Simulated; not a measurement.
The system is InSe.

```xyz
4
Lattice="2.0000 1.1547 8.4400 -2.0000 1.1547 8.4400 0.0000 -2.3094 8.4400" Properties=species:S:1:pos:R:3 pbc="T T T"
In    0.0000    0.0000   22.4994
In    0.0000    0.0000    0.0000
Se    0.0000    0.0000    4.3525
Se    0.0000    0.0000    9.7102
```

* Program: an electronic-structure code
* Task: relaxation of cell and atoms
* Functional: RPBE
* Dispersion: D3(BJ)
* Potentials or basis: built-in PAW
* Cutoff: 420 eV (not typed: the program's choice for these potentials)
* k mesh: 8 × 8 × 8
* Occupations: fermi-dirac, width 0.05 eV
* Spin: no spin polarisation

At the start: volume 29.24 Å³/atom.

**Question.** Where does the relaxation end?

**Answer.** It ends after 7 steps and the volume is 23.65 Å³/atom (-19.1 %); space group R3m (No. 160, to 0.05 Å).

The path:
```csv
step,energy change (eV),largest force (eV/Å),volume (Å³)
1,0.0000,0.3892,116.95
2,-0.2464,1.5000,101.96
3,-0.4518,0.2368,93.50
4,-0.4603,0.1067,93.94
5,-0.4617,0.0261,94.55
6,-0.4618,0.0045,94.61
7,-0.4574,0.0047,94.61
```

Final structure:
```cif
data_structure
_symmetry_space_group_name_H-M 'P 1'
_symmetry_Int_Tables_number 1
_cell_length_a 8.1061
_cell_length_b 8.1061
_cell_length_c 8.1061
_cell_angle_alpha 26.670
_cell_angle_beta 26.670
_cell_angle_gamma 26.670
_cell_volume 94.61
loop_
_atom_site_label
_atom_site_type_symbol
_atom_site_fract_x
_atom_site_fract_y
_atom_site_fract_z
_atom_site_occupancy
In1 In 0.88663 0.88663 0.88663 1
In2 In 0.00185 0.00185 0.00185 1
Se1 Se 0.16003 0.16003 0.16003 1
Se2 Se 0.39550 0.39550 0.39550 1
```

Caveat: the volume moved by over 15 %; the plane-wave basis is chosen anew once the cell has moved, so the energies of steps on either side of that aren't comparable; the volume moved by -19 % from the deposited cell, more than functionals usually miss; the PAW data sets come from PBE, with cores solved anew for the run's functional, which leaves a small shift of forces and pressure.

Timing: the RPBE+D3(BJ) cell relaxation behind this (4 atoms in its input) needed 1.9 min (wall time) on 2 threads of Intel Xeon at 2.5 GHz (Skylake/Cascade Lake), with a peak memory of 0.53 GiB. The command was `dft run input.yaml --threads 2 --pin off --max-ram 5632MiB --backend cpu --events-out ev --progress --plain --runs-dir out`. The host was shared with other jobs. The program was a development build.
